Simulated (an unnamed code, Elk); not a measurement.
# Code against code: CdO (Fm-3m)

```
Cd O
1.0
     0.00000    2.34950    2.34950
     2.34950    0.00000    2.34950
     2.34950    2.34950    0.00000
Cd O
1 1
Direct
  0.00000 0.00000 0.00000
  0.50000 0.50000 0.50000
```

Cell and positions are as listed in the database, not relaxed. Both programs use PBEsol, scalar-relativistic bands, a 8×8×8 mesh for the density and a 16×16×16 mesh for the levels. Elk 11.2.3 with local patches: APW+lo, RKmax 7.5, extra and conduction local orbitals on the fine mesh. The unnamed code: LAPW with a basis error target of 1 meV/atom.

**Question.** How do the interband spectra along x compare, as means of ε₂ over windows of 3 eV (independent particles; Gaussian lines of σ = 0.15 eV in the unnamed code, Lorentzian lines of half width 0.19 eV in Elk)?

**Answer.** 

```tsv
window (eV)	Elk	unnamed code	unnamed code/Elk
3 to 6	3.82	3.94	1.03
6 to 9	3.77	3.98	1.06
9 to 12	3.03	3.07	1.01
12 to 15	2.54	2.57	1.01
15 to 18	1.18	1.12	0.95
```

Lorentzian tails move some weight between windows, most of all next to a gap or a strong peak.

Limits of these numbers: coarse k mesh; filled d bands lie too high at this level, so their transitions start too early; these sums move with the mesh, by several per cent and more for small sheets; Fermi surface not resolved by the mesh.

Wall time with 2 atoms in the input: PBEsol band structure in the unnamed code, 32 s on one thread of Intel Xeon 6975P-C (Granite Rapids). Time covers all that its run computed. The hosts were shared with other jobs. The unnamed code was a development build.
